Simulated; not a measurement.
# LuPt3 (P1): convergence with xc grid

Aim: find how far xc grid must go before the results for LuPt3 settle, at r2SCAN. This setting moves, with any that are tied to it; all else stays.

All numbers are computed with an electronic-structure code; they aren't measurements. Logs are shortened: lines on timing, memory, paths and dates and some standing lists are left out, and cuts for length are marked.

## Step 1: The cell of the first run

The typed cell holds 4 atoms: a = 4.027 Å, b = 4.027 Å, c = 4.027 Å, α = 90.00°, β = 90.00°, γ = 90.00°.

The cell isn't the ideal one: atoms moved at random, drawn with an rms of 0.05 Å.

## Step 2: With xc grid 1

Contents of input.yaml:

```yaml
crystal:
  lattice:
    - [4.027, 0.0, 0.0]
    - [0.0, 4.027, 0.0]
    - [0.0, 0.0, 4.027]
  atoms:
    - { symbol: Pt, position: [0.497585, 0.501305, -0.003412] }
    - { symbol: Pt, position: [0.502631, -0.016617, 0.511605] }
    - { symbol: Pt, position: [-0.001401, 0.504116, 0.490066] }
    - { symbol: Lu, position: [0.019756, 0.008419, 0.0047] }
hamiltonian:
  xc: r2scan
  pseudopotentials: { kind: paw }
kpoints:
  mp_grid: { grid: [5, 5, 5] }
scf:
  occupations: { method: methfessel_paxton, width: 0.1 }
output:
  forces: true
  stress: true
  eigenvalues: true
basis:
  xc_grid: 1
```

Potentials or basis: built-in PAW.

The run is started by

```bash
> dft run input.yaml --threads 2 --pin off --max-ram 5632MiB --backend cpu --events-out ev --progress --plain --runs-dir out
```

What it wrote:

```text
Warning: RAYON_NUM_THREADS=2 ignored (pool sized by the plan → 2); use --threads N
Engine: dft, x86_64-unknown-linux-gnu
Pseudopotentials: kind: paw
Pseudopotential: Pt, paw, valence charge 18, recommended cutoff 500 eV (meta_gga), Pt.paw
Pseudopotential: Lu, paw, valence charge 25, recommended cutoff 500 eV (meta_gga), Lu.paw
Functional definition: r2SCAN
  parameter k0 = 0.174
  parameter k1 = 0.065
  parameter a1 = 4.9479
  exchange = r2scan_x(k0 = k0, k1 = k1, a1 = a1)
  correlation = r2scan_c
Crystal: 4 atoms, lattice volume = 65.305 Å³
Basis set: ecut = 500 eV, 1647 PW (Γ)
Bands: 48, of which v1, the nominal top of the filled ones, is band 40 counted from 1 (39 counted from 0)
Symmetry: 1 space group operations
Space group: P1 (ITA 1), of the structure as read, at distance tolerance 4.0e-5 Å
k-points: 63 of 125 (time reversal used)
Non-local potential: Pt, projectors of the file, l = 0: 3, l = 1: 2, l = 2: 2, l = 3: 1
Non-local potential: Lu, projectors of the file, l = 0: 3, l = 1: 2, l = 2: 2, l = 3: 3
PAW form: soft (Blöchl's): semilocal exchange-correlation on the pseudo side does not see the compensation charge
PAW frozen core: Pt, regenerated for the run's functional (the file was generated under x = pbe(κ = 0.804, μ = 0.2195149727645171), c = pbe(β = 0.06672455060314922))
PAW frozen core: Lu, regenerated for the run's functional (the file was generated under x = pbe(κ = 0.804, μ = 0.2195149727645171), c = pbe(β = 0.06672455060314922))
PAW one-centre angular grid: Pt, 590 points (default); XC on 160 Gauss nodes
PAW one-centre angular grid: Lu, 974 points (default); XC on 160 Gauss nodes
Initial density: superposition of atomic densities (neutral atoms: chi_scale 0, normalization atom), corrected by the library's trained network
Initial wavefunctions: pseudopotential atomic-orbital guess
Functional: x = r2scan, c = r2scan; τ floored in thin density (d = 2e-4 eV/Å³)
SCF iter   1: F=—  HF=-52358.519585 eV  |F-HF|=—  |Δ(HF+E_count)|=         —  Δρ=1.79e-2  dr2=2.34e-1  dr2_τ=7.20e-2  ethr=1.77e-3  ⟨swp⟩=7.1  Hψ=13734  notcnv=0
preconditioner: auto → Kerker (q_TF=auto, 2.816 Å⁻¹)  [metal: Δε(μ)=0.016 eV  Ē_g=11.542 eV  σ=0.100 eV  W_gap=0.13  n_scr=26 (ndim 8)  ℏωp=33.5 eV  f_vac=0.000  D(μ)=1.78/eV (n_scr^D=18)]
SCF iter   2: F=—  HF=-52358.538044 eV  |F-HF|=—  |Δ(HF+E_count)|=   1.85e-2  S|Δr|=    0.00e0  Δρ=9.20e-3  dr2=6.73e-2  dr2_τ=7.89e-3  ethr=2.97e-4  ⟨swp⟩=3.5  Hψ=8176  notcnv=0  defer=168
SCF iter   3: F=—  HF=-52358.522536 eV  |F-HF|=—  |Δ(HF+E_count)|=   1.55e-2  S|Δr|=    0.00e0  Δρ=4.84e-3  dr2=1.74e-2  dr2_τ=1.90e-3  ethr=8.52e-5  ⟨swp⟩=3.0  Hψ=7134  notcnv=0  defer=168
SCF iter   4: F=—  HF=-52358.520985 eV  |F-HF|=—  |Δ(HF+E_count)|=   1.55e-3  S|Δr|=    0.00e0  Δρ=2.64e-3  dr2=5.54e-3  dr2_τ=1.58e-4  ethr=2.20e-5  ⟨swp⟩=2.1  Hψ=4453  notcnv=0  defer=159
SCF iter   5: F=—  HF=-52358.520861 eV  |F-HF|=—  |Δ(HF+E_count)|=   1.24e-4  S|Δr|=    0.00e0  Δρ=6.46e-4  dr2=3.71e-4  dr2_τ=1.38e-5  ethr=7.02e-6  ⟨swp⟩=2.1  Hψ=4493  notcnv=0  defer=159
SCF iter   6: F=—  HF=-52358.520931 eV  |F-HF|=—  |Δ(HF+E_count)|=   6.99e-5  S|Δr|=    0.00e0  Δρ=1.59e-4  dr2=2.99e-5  dr2_τ=1.58e-6  ethr=4.70e-7  ⟨swp⟩=2.1  Hψ=5155  notcnv=0  defer=159
SCF iter   7: F=—  HF=-52358.520940 eV  |F-HF|=—  |Δ(HF+E_count)|=   9.15e-6  S|Δr|=    0.00e0  Δρ=4.03e-5  dr2=1.27e-6  dr2_τ=2.79e-7  ethr=3.79e-8  ⟨swp⟩=2.2  Hψ=5401  notcnv=0  defer=159
SCF iter   8: F=—  HF=-52358.520940 eV  |F-HF|=—  |Δ(HF+E_count)|=   6.19e-8  S|Δr|=    0.00e0  Δρ=1.34e-5  dr2=1.26e-7  dr2_τ=1.35e-8  ethr=1.60e-9  ⟨swp⟩=2.4  Hψ=5756  notcnv=0  defer=159
SCF iter   9: F=-52358.520940 eV  HF=-52358.520940 eV  |F-HF|=1.23e-8  |Δ(HF+E_count)|=   4.74e-9  S|Δr|=    0.00e0  Δρ=4.55e-6  dr2=1.63e-8  dr2_τ=3.56e-9  ethr=1.27e-10  ⟨swp⟩=12.8  Hψ=17159  notcnv=0
SCF 1 converged in 9 iterations: F = -52358.520940 eV  dr2 = 1.63e-8
SCF converged after 9 iterations
Stability not checked: this state was not tested for a lower state beside it, because cold or Methfessel-Paxton smearing, or corrected tetrahedra, fill the levels in a way that the test cannot read (fill_not_monotonic; see scf.lower_state_search)
Free energy (F): -52358.520940 eV
Harris-Foulkes:  -52358.520940 eV  (|F-HF|=1.23e-8)
Internal energy: -52358.520901 eV  (E = F + TS)
E sigma→0 (E₀):  -52358.520930 eV
Entropy (-TS):   -0.000040 eV (-0.010 meV/atom)
Fermi energy:    21.985496 eV
--- Per-component energies (eV) ---
  E_band       = -276.303607
  E_kinetic    = 2344.932095
  E_local      = -10275.920189  (includes V_loc(G=0)·N_el)
  E_nonlocal   = 1175.678903
  E_hartree    = 4123.220867
  E_xc         = -970.619532
  E_vxc        = -1313.805461  (∫ρ·V_xc dr)
  E_paw        = -35825.300085  (= ΣΔE_a)
  E_vpaw       = -535.241152  (= ΣTr[D̂ρ^β])
  E_aug_tail   = 0.000482  (compensation charges beyond the density's cutoff)
  E_vtau       = 81.612626  (kinetic-family band-sum trace: ∫τ·v_τ [+ j·A + Jᵃ·Aᵃ] dr)
  E_ewald      = -12930.496481
  E_core_change = -0.016960  (= ΣΔE_core)
  E_smearing   = -0.000040  (= −TS)
  E_closure    = 0.000000  (closes the sum)
  Σ components = -52358.520940   (vs F -52358.520940, Δ=0.00e0)
--- Forces (eV/Å), atoms counted from 1 ---
  atom   1  Pt     0.51027652    -0.21882882     0.18481669
  atom   2  Pt     0.26229568     0.79792174    -0.54821747
  atom   3  Pt     0.05500457    -0.33635478     0.51324145
  atom   4  Lu    -0.81372167    -0.22763509    -0.16690731
  max |Σ_I F_I| component: 1.71e-2 eV/Å
--- Stress (GPa, compression-positive) ---
        4.964033       0.027115      -0.233438
        0.027115       5.301484      -0.221042
       -0.233438      -0.221042       4.943963
  P = ⅓ Tr σ = 5.0698 GPa (50.698 kbar)
--- Band table (eV; the first three rows and the last of 63) ---
  k-point 0: bands = ["-78.1843", "-78.1592", "-78.1540", "-34.7867", "-31.9551", "-31.9478", "-31.9443", "-31.7957", "-31.7915", "-31.7875", "-31.6827", "-31.6803", "-31.6782", "-4.9174", "-4.9163", "-4.9133", "12.6984", "15.7436", "15.7544", "15.7580", "16.2018", "16.2057", "16.2220", "18.0500", "18.0518", "18.0537", "18.0589", "18.0619", "18.0628", "18.0645", "19.1070", "19.1382", "19.1576", "20.8326", "20.8463", "21.8560", "22.4129", "22.4284", "22.4423", "24.7559", "24.8440", "24.8547", "26.5698", "26.6583", "29.4587", "29.4814", "29.5189", "32.8992"]
  k-point 1: bands = ["-78.1820", "-78.1614", "-78.1540", "-34.7885", "-31.9391", "-31.9333", "-31.9219", "-31.8034", "-31.7965", "-31.7857", "-31.7067", "-31.6888", "-31.6879", "-4.9524", "-4.9228", "-4.9211", "13.2579", "15.9487", "16.0811", "16.1567", "16.3709", "16.5365", "16.5450", "18.0125", "18.0206", "18.0399", "18.0602", "18.0645", "18.0675", "18.0764", "18.8691", "19.3167", "19.3325", "20.4426", "20.8433", "21.1540", "21.1943", "21.4396", "22.4032", "22.4224", "25.2593", "25.3135", "26.4287", "27.3065", "29.1770", "29.4354", "29.7041", "30.2810"]
  k-point 2: bands = ["-78.1761", "-78.1672", "-78.1541", "-34.7915", "-31.9090", "-31.9042", "-31.8616", "-31.8185", "-31.8100", "-31.7870", "-31.7668", "-31.7039", "-31.7024", "-5.0134", "-4.9316", "-4.9299", "14.6953", "16.1106", "16.6981", "16.7404", "17.1298", "17.3946", "17.4169", "17.9659", "17.9832", "17.9949", "18.0281", "18.0802", "18.1159", "18.1254", "18.3467", "18.9933", "19.0334", "19.6113", "19.7928", "20.0398", "20.1015", "20.3715", "21.0800", "22.4177", "24.8021", "24.8159", "26.0319", "26.8510", "28.8075", "29.2196", "31.0826", "31.1184"]
  k-point 62: bands = ["-78.1753", "-78.1623", "-78.1598", "-34.7905", "-31.9510", "-31.8784", "-31.8734", "-31.8442", "-31.8191", "-31.7632", "-31.7378", "-31.7065", "-31.6942", "-4.9995", "-4.9613", "-4.9417", "15.2430", "16.3936", "16.8545", "17.0048", "17.3471", "17.4683", "17.7400", "17.9239", "17.9476", "18.0238", "18.0363", "18.1385", "18.2283", "18.2783", "18.5274", "18.6492", "18.8051", "19.3332", "19.7084", "19.8762", "19.9902", "20.3729", "21.2172", "21.8299", "24.5263", "24.8125", "25.2363", "26.2136", "27.9015", "29.7884", "30.2819", "30.6587"]
```

Run time: 9.8 s. Hardware: 2 threads of Intel Xeon 6975P-C (Granite Rapids), shared host; peak memory 0.52 GiB.

Results:

```
Free energy            : -52358.5209 eV
Pressure               : 5.1 GPa
Largest force          : 1.003 eV/Å
Band gap on the k mesh : none (metal or under the smearing width)
```

## Step 3: With xc grid 2

input.yaml, as its differences from that of step 2:

```diff
@@ -22,2 +22,2 @@
 basis:
-  xc_grid: 1
+  xc_grid: 2
```

Potentials or basis: built-in PAW.

The run is started by

```bash
> dft run input.yaml --threads 2 --pin off --max-ram 5632MiB --backend cpu --events-out ev --progress --plain --runs-dir out
```

It took 11 s on 2 threads of Intel Xeon 6975P-C (Granite Rapids), shared host; peak memory 0.52 GiB.

What came out:

```
Free energy            : -52358.5208 eV
Pressure               : 5.1 GPa
Largest force          : 0.998 eV/Å
Band gap on the k mesh : none (metal or under the smearing width)
```

## Step 4: With xc grid 3

input.yaml, as its differences from that of step 3:

```diff
@@ -22,2 +22,2 @@
 basis:
-  xc_grid: 2
+  xc_grid: 3
```

The run is started by

```bash
> dft run input.yaml --threads 2 --pin off --max-ram 5632MiB --backend cpu --events-out ev --progress --plain --runs-dir out
```

It took 10 s on 2 threads of Intel Xeon 6975P-C (Granite Rapids), shared host; peak memory 0.54 GiB.

It converged, with:

```yaml
Free_energy: -52358.5208 eV
Pressure: 5.1 GPa
Largest_force: 0.997 eV/Å
Band_gap_on_the_k_mesh: none (metal or under the smearing width)
```

## Step 5: With xc grid 4

input.yaml, as its differences from that of step 4:

```diff
@@ -22,2 +22,2 @@
 basis:
-  xc_grid: 3
+  xc_grid: 4
```

The run is started by

```bash
> dft run input.yaml --threads 2 --pin off --max-ram 5632MiB --backend cpu --events-out ev --progress --plain --runs-dir out
```

Run time: 10 s. Hardware: 2 threads of Intel Xeon 6975P-C (Granite Rapids), shared host; peak memory 0.58 GiB.

The run converged. Its results:

| Property | Result |
| --- | --- |
| Free energy | -52358.5208 eV |
| Pressure | 5.1 GPa |
| Largest force | 0.997 eV/Å |
| Band gap on the k mesh | none (metal or under the smearing width) |

## Step 6: With xc grid 5

input.yaml, as its differences from that of step 5:

```diff
@@ -22,2 +22,2 @@
 basis:
-  xc_grid: 4
+  xc_grid: 5
```

Potentials or basis: built-in PAW.

The run is started by

```bash
> dft run input.yaml --threads 2 --pin off --max-ram 5632MiB --backend cpu --events-out ev --progress --plain --runs-dir out
```

It took 11 s on 2 threads of Intel Xeon 6975P-C (Granite Rapids), shared host; peak memory 0.68 GiB.

The run converged. Its results:

```
Free energy            : -52358.5208 eV
Pressure               : 5.1 GPa
Largest force          : 0.997 eV/Å
Band gap on the k mesh : none (metal or under the smearing width)
```

## Step 7: Result

```tsv
xc grid	energy less the tightest run, at zero smearing (meV/atom)	largest force (eV/Å)	SCF cycles	CPU time (s)	peak memory (GiB)
1	-0.04	1.003	9	19	0.52
2	0.00	0.998	9	21	0.52
3	0.00	0.997	9	20	0.54
4	0.00	0.997	9	20	0.58
5	0.00	0.997	9	22	0.68
```

Against the tightest run, the energy stays within 1 meV/atom from 1 on; the largest force stays within 0.005 eV/Å from 2 on. The tightest run that finished is the yardstick and may itself not be fully converged.

Caveats: the PAW data sets come from PBE, with cores solved anew for the run's functional, which leaves a small shift of forces and pressure.
